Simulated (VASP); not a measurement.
# HfO2 (Fm-3m) in VASP: further runs, part 3 of 3

VASP 6.6.1.

**6. Relaxation of cell and atoms, r2SCAN**

This run uses another cell than the first one, of 10.62 Å³/atom, 0.991 times its volume.

INCAR reads:

```
SYSTEM = HfO2
PREC = Accurate
ENCUT = 600
EDIFF = 1E-7
ISMEAR = 0
SIGMA = 0.03
LREAL = .False.
LASPH = .True.
NELM = 80
ALGO = Normal
ISIF = 3
LWAVE = .False.
LCHARG = .False.
METAGGA = R2SCAN
LMIXTAU = .True.
IBRION = 2
NSW = 90
EDIFFG = -0.005
```

KPOINTS reads:

```
regular mesh
0
Gamma
  10 10 10
  0 0 0
```

POSCAR reads:

```
HfO2                                    
1.0
    0.0000000000      2.5158009865      2.5158009865
    2.5158009865      0.0000000000      2.5158009865
    2.5158009865      2.5158009865      0.0000000000
  Hf              O             
     1     2
Direct
     0.0000000000000000    1.0000000000000000    1.0000000000000000
     0.2500000000000000    0.2500000000000000    0.2500000000000000
     0.7500000000000000    0.7500000000000000    0.7500000000000000
```

Potentials or basis: VASP PAW PBE potentials, release 64 (Hf_pv, O).

Started as:

```bash
$ cat potpaw_PBE.64/Hf_pv/POTCAR potpaw_PBE.64/O/POTCAR > POTCAR
$ mpirun -np 1 vasp_std > vasp.out
```

OUTCAR:

```text
SYSTEM = HfO2
   PREC = Accurate
   ENCUT = 600
   EDIFF = 1E-7
   ISMEAR = 0
   LREAL = .False.
   LASPH = .True.
   NELM = 80
   ISIF = 3
   METAGGA = R2SCAN
   IBRION = 2
   NSW = 90
   EDIFFG = -0.005

 ion  position               nearest neighbor table
   1  0.000  0.000  0.000-   3 2.18   3 2.18   3 2.18   2 2.18   2 2.18   2 2.18   3 2.18   2 2.18

   2  0.250  0.250  0.250-   1 2.18   1 2.18   1 2.18   1 2.18
   3  0.750  0.750  0.750-   1 2.18   1 2.18   1 2.18   1 2.18

  LATTYP: Found a face centered cubic cell.
 ALAT       =     5.0316019730

  Lattice vectors:

 A1 = (   0.0000000000,   2.5158009865,   2.5158009865)
 A2 = (   2.5158009865,   0.0000000000,   2.5158009865)
 A3 = (   2.5158009865,   2.5158009865,   0.0000000000)

Analysis of symmetry for initial positions (statically):
=====================================================================
 Subroutine PRICEL returns:
 Original cell was already a primitive cell.

 Routine SETGRP: Setting up the symmetry group for a
 face centered cubic supercell.

 Subroutine GETGRP returns: Found 48 space group operations
 (whereof 48 operations were pure point group operations)
 out of a pool of 48 trial point group operations.

The static configuration has the point symmetry O_h .

Analysis of symmetry for dynamics (positions and initial velocities):
=====================================================================
 Subroutine PRICEL returns:
 Original cell was already a primitive cell.

 Routine SETGRP: Setting up the symmetry group for a
 face centered cubic supercell.

 Subroutine GETGRP returns: Found 48 space group operations
 (whereof 48 operations were pure point group operations)
 out of a pool of 48 trial point group operations.

The dynamic configuration has the point symmetry O_h .

 Subroutine INISYM returns: Found 48 space group operations
 (whereof 48 operations are pure point group operations),
 and found     1 'primitive' translations

----------------------------------------------------------------------------------------

                                     Primitive cell

  volume of cell :      31.8463

  direct lattice vectors                    reciprocal lattice vectors
     0.000000000  2.515800986  2.515800986    -0.198743860  0.198743860  0.198743860
     2.515800986  0.000000000  2.515800986     0.198743860 -0.198743860  0.198743860
     2.515800986  2.515800986  0.000000000     0.198743860  0.198743860 -0.198743860

  length of vectors
     3.557879875  3.557879875  3.557879875     0.344234464  0.344234464  0.344234464

  position of ions in fractional coordinates (direct lattice)
     0.000000000  0.000000000  0.000000000
     0.250000000  0.250000000  0.250000000
     0.750000000  0.750000000  0.750000000

  ion indices of the primitive-cell ions
   primitive index   ion index
                 1           1
                 2           2
                 3           3

----------------------------------------------------------------------------------------

 KPOINTS: regular mesh

Automatic generation of k-mesh.
 Grid dimensions read from file:
[... 48 lines left out ...]
   number of dos      NEDOS =    301   number of ions     NIONS =      3
   total plane-waves  NPLWV =  21952
   dimension x,y,z NGX =    28 NGY =   28 NGZ =   28
   dimension x,y,z NGXF=    56 NGYF=   56 NGZF=   56
   ions per type =               1   2
   NGX,Y,Z   is equivalent  to a cutoff of  13.08, 13.08, 13.08 a.u.
   NGXF,Y,Z  is equivalent  to a cutoff of  26.17, 26.17, 26.17 a.u.
 SYSTEM =  HfO2
   PREC   = accura    normal or accurate (medium, high low for compatibility)
   ISTART =      0    job   : 0-new  1-cont  2-samecut
   ICHARG =      2    charge: 1-file 2-atom 10-const
   ISPIN  =      1    spin polarized calculation?
   LNONCOLLINEAR =      F non collinear calculations
   LSORBIT =      F    spin-orbit coupling
   LASPH  =      T    aspherical Exc in radial PAW
   ENCUT  =  600.0 eV  44.10 Ry    6.64 a.u.   7.11  7.11  7.11*2*pi/ulx,y,z
   NELM   =     80;   NELMIN=  2; NELMDL= -5     # of ELM steps
   EDIFF  = 0.1E-06   stopping-criterion for ELM
   LREAL  =      F    real-space projection
   EDIFFG = -.5E-02   stopping-criterion for IOM
   NSW    =     90    number of steps for IOM
   IBRION =      2    ionic relax: 0-MD 1-quasi-New 2-CG
   NFREE  =      1    steps in history (QN), initial steepest desc. (CG)
   ISIF   =      3    stress and relaxation
   ISYM   =      2    0-nonsym 1-usesym 2-fastsym
   POTIM  = 0.5000    time-step for ionic-motion
   TEBEG  =    0.0;   TEEND  =   0.0 temperature during run
   PSTRESS=    0.0 pullay stress
   NELECT =      22.0000    total number of electrons
   NUPDOWN=      -1.0000    fix difference up-down
   EMIN   =  10.00;   EMAX   =-10.00  energy-range for DOS
   EFERMI =   0.00;   METHOD = LEGACY
   ISMEAR =     0;   SIGMA  =   0.03  broadening in eV -4-tet -1-fermi 0-gaus
   EFERMI_NEDOS =   21; number of points for ismear=-14 and -15
   IALGO  =     38    algorithm
   IMIX   =      4    mixing-type and parameters
     AMIX     =   0.40;   BMIX     =  1.00
     AMIX_MAG =   1.60;   BMIX_MAG =  1.00
  volume/ion in A,a.u.               =      10.62        71.64
  Fermi-wavevector in a.u.,A,eV,Ry     =   1.447203  2.734817 28.495993  2.094396
  Thomas-Fermi vector in A             =   2.565185
   LORBIT       =      0    0 simple, 1 ext, 2 COOP (PROOUT), +10 PAW based schemes
   METAGGA = R2SCAN    functional components
   LHFCALC =     F    Hartree Fock is set to
   AEXX    =    0.0000 exact exchange contribution
   IVDW    =     0    specifies the selected vdW correction
   LEPSILON=     F    determine dielectric tensor
   LRPA    =     F    only Hartree local field effects (RPA)
 conjugate gradient relaxation of ions
 non-spin polarized calculation
 Gauss-broadening in eV      SIGMA  =   0.03
  energy-cutoff  :      600.00
  volume of cell :       31.85
 maximum number of plane-waves:      1073
   NGX = 15   NGY = 15   NGZ = 15

 number of electron      21.9999995 magnetization

 Free energy of the ion-electron system (eV)
  ---------------------------------------------------
  ext. energy  EPLUGINS =         0.00000000
  ---------------------------------------------------
  free energy    TOTEN  =       -68.55991925 eV

  energy without entropy =      -68.55991925  energy(sigma->0) =      -68.55991925

 E-fermi :   4.3338     XC(G=0): -12.7114

 val. band max:        4.1033687575   @ k =   0.5000   0.5000   0.0000
 cond. band min:       8.4671495972   @ k =   0.5000   0.5000   0.0000
 fundamental gap:      4.3637808397
 Fermi energy:         4.3337992160

 k-point     1 :       0.0000    0.0000    0.0000
  band No.  band energies     occupation
      1     -26.4423      2.00000
      2     -26.4423      2.00000
      3     -26.4423      2.00000
      4     -15.7690      2.00000
      5     -12.6538      2.00000
      6      -1.4822      2.00000
      7      -1.4822      2.00000
      8      -1.4822      2.00000
      9       3.4557      2.00000
     10       3.4557      2.00000
     11       3.4557      2.00000
     12       8.5693      0.00000
     13       8.5693      0.00000
     14      10.7580      0.00000
[... 401 lines left out ...]
      2     -26.5652      2.00000
      3     -26.5459      2.00000
      4     -14.0316      2.00000
      5     -13.7469      2.00000
      6      -1.5090      2.00000
      7      -0.1790      2.00000
      8      -0.1729      2.00000
      9       2.6051      2.00000
     10       2.9380      2.00000
     11       2.9609      2.00000
     12       8.9675      0.00000
     13       9.8026      0.00000
     14      12.5700      0.00000
     15      12.9909      0.00000

 [... further k-points ...]

------------------------ aborting loop because EDIFF is reached ----------------------------------------

  FORCE on cell =-STRESS in cart. coord.  units (eV):
  Direction    XX          YY          ZZ          XY          YZ          ZX
  --------------------------------------------------------------------------------------
  -------------------------------------------------------------------------------------
  Total        0.0048099      0.0048099      0.0048099     -0.0000000     -0.0000000      0.0000000
  in kB        0.2419851      0.2419851      0.2419851     -0.0000000     -0.0000000      0.0000000
  external PRESSURE =       0.2419851 kB  Pullay stress =       0.0000000 kB

 VOLUME and BASIS-vectors are now :
 -----------------------------------------------------------------------------
  energy-cutoff  :      600.00
  volume of cell :       31.85
      direct lattice vectors                 reciprocal lattice vectors
     0.000000000  2.515800986  2.515800986    -0.198743860  0.198743860  0.198743860
     2.515800986  0.000000000  2.515800986     0.198743860 -0.198743860  0.198743860
     2.515800986  2.515800986  0.000000000     0.198743860  0.198743860 -0.198743860

 POSITION                                       TOTAL-FORCE (eV/Angst)
 -----------------------------------------------------------------------------------
      0.00000      0.00000      0.00000        -0.000000     -0.000000     -0.000000
      1.25790      1.25790      1.25790        -0.000000     -0.000000     -0.000000
      3.77370      3.77370      3.77370         0.000000      0.000000      0.000000
 -----------------------------------------------------------------------------------
    total drift:                                0.000000      0.000000      0.000000

  FREE ENERGIE OF THE ION-ELECTRON SYSTEM (eV)
  ---------------------------------------------------
  free  energy   TOTEN  =       -68.5599192488 eV

  energy  without entropy=      -68.5599192488  energy(sigma->0) =      -68.55991925

 reached required accuracy - stopping structural energy minimisation
```

Run time: 2.2 min. Hardware: 1 thread of Intel Xeon Platinum 8488C (Sapphire Rapids), shared host; peak memory 0.18 GiB.

What came out:

```yaml
Free_energy: -68.5599 eV
Pressure_after_relaxing: 0.0 GPa
Band_gap_on_the_k_mesh: 4.36 eV, direct
```

Final structure:
```
Hf O
1.0
     0.00000    2.51580    2.51580
     2.51580    0.00000    2.51580
     2.51580    2.51580    0.00000
Hf O
1 2
Cartesian
  0.0000 0.0000 0.0000
  1.2579 1.2579 1.2579
  3.7737 3.7737 3.7737
```

Levels at points of the mesh, in eV from the valence-band top:
| k point | band 7 | band 8 | band 9 | band 10 | band 11 | band 12 | band 13 | band 14 | band 15 |
| --- | --- | --- | --- | --- | --- | --- | --- | --- | --- |
| (0.00, 0.00, 0.00) | -5.59 | -5.59 | -0.65 | -0.65 | -0.65 | 4.47 | 4.47 | 6.65 | 11.30 |
| (0.50, 0.00, 0.00) | -4.49 | -3.10 | -2.86 | -1.92 | -1.92 | 5.19 | 5.19 | 7.72 | 9.70 |
| (0.50, 0.50, 0.00) | -3.63 | -3.63 | -1.59 | -1.59 | 0.00 | 4.36 | 6.14 | 7.39 | 8.88 |

Caveat: the relaxation stopped at its first step, so nothing moved; the PAW data sets were made with another functional, which shifts forces and pressure a little; spin-orbit coupling is left out, which moves the levels of the heavy elements. r2SCAN opens gaps a little over a GGA but as a rule still falls short of measured ones.

**7. Summary**

```tsv
level	k mesh	cutoff (eV)	grid for exact exchange (PRECFOCK)	screening parameter	gap on the mesh (eV)	pressure (GPa)	relaxed volume (Å³/atom)
PBE+D3(BJ)	10 × 10 × 10	600	-	-	3.84	0.0	10.71
PBEsol	10 × 10 × 10	600	-	-	3.75	0.0	10.53
HSE06	6 × 6 × 6	520	Fast	0.2 1/A	5.45	0.0	10.57
r2SCAN	10 × 10 × 10	600	-	-	4.36	0.0	-
```

Alike in all rows: task relaxation of cell and atoms; potentials or basis VASP PAW PBE potentials, release 64 (Hf_pv, O); no spin polarisation; cell relaxed; smearing gaussian 0.03 eV.

Caveats: spin-orbit coupling is left out, which moves the levels of the heavy elements; the PAW data sets were made with another functional, which shifts forces and pressure a little (some runs); the relaxation stopped at its first step, so nothing moved (some runs).

Absolute energies hang on the potentials; compare differences alone.
